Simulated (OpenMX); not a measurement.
The system is InCo3N.

```
CELL_PARAMETERS angstrom
3.82710 0.00000 0.00000
0.00000 3.82710 0.00000
0.00000 0.00000 3.82710
ATOMIC_POSITIONS crystal
In 0.00000 0.00000 0.00000
Co 0.00000 0.50000 0.50000
Co 0.50000 0.00000 0.50000
Co 0.50000 0.50000 0.00000
N 0.50000 0.50000 0.50000
```

The cell comes from a database or a generator and needn't be the stable form of this composition.

```yaml
Program: OpenMX 3.8.5
Task: single point
Functional: PBE
Potentials_or_basis: OpenMX 2013 PBE set, In7.0-s3p2d2, Co6.0H-s3p2d2, N6.0-s2p2d1, grid cutoff 500 Ry
k_mesh: 7 × 7 × 7
Occupations: fermi-dirac, width 0.05 eV
Spin: collinear spin, ferromagnetic start
Starting_moments: "[0.0, 2.0, 2.0, 2.0, 0.0] μB"
```

On this cell: pressure 8.7 GPa; largest force zero by symmetry; net moment 2.85 μB per cell; site moments In -0.13; Co +0.96; N +0.11 μB; band gap on the k mesh none (metal or under the smearing width).

The same run follows on a disturbed copy (atoms moved at random, drawn with an rms of 0.05 Å):

```
In Co N
1.0
     3.82710    0.00000    0.00000
     0.00000    3.82710    0.00000
     0.00000    0.00000    3.82710
In Co N
1 3 1
Direct
  0.99711 0.00322 0.98773
  0.00067 0.49975 0.49315
  0.50662 0.99060 0.51145
  0.48579 0.49292 0.99150
  0.49275 0.50934 0.50497
```

Problem. What changes?

Solution. The energy (extrapolated to zero smearing) moves by +20.6 meV/atom; pressure 9.8 GPa; largest force 1.143 eV/Å; net moment 2.83 μB per cell; site moments In -0.13; Co +0.96, +0.94, +0.95; N +0.11 μB; band gap on the k mesh none (metal or under the smearing width).

Forces on the atoms (eV/Å):
```
In  -0.058 -0.236  0.649
Co  -0.413  0.006 -0.110
Co  -0.276  0.884 -0.669
Co   0.380  0.178  0.780
N    0.352 -0.867 -0.649
```

Caveats: the basis of atomic orbitals isn't converged, which shifts pressures, moduli and gaps.

Timing: of two timed runs behind this (PBE single point; inputs of 5 atoms), the shorter needed 14 min of wall time and the longer 18 min, on one thread of Intel Xeon Platinum 8488C (Sapphire Rapids). Launch command: `openmx InCo3N.dat -nt 1 > InCo3N.std`. The hosts were shared with other jobs, which can slow a run.
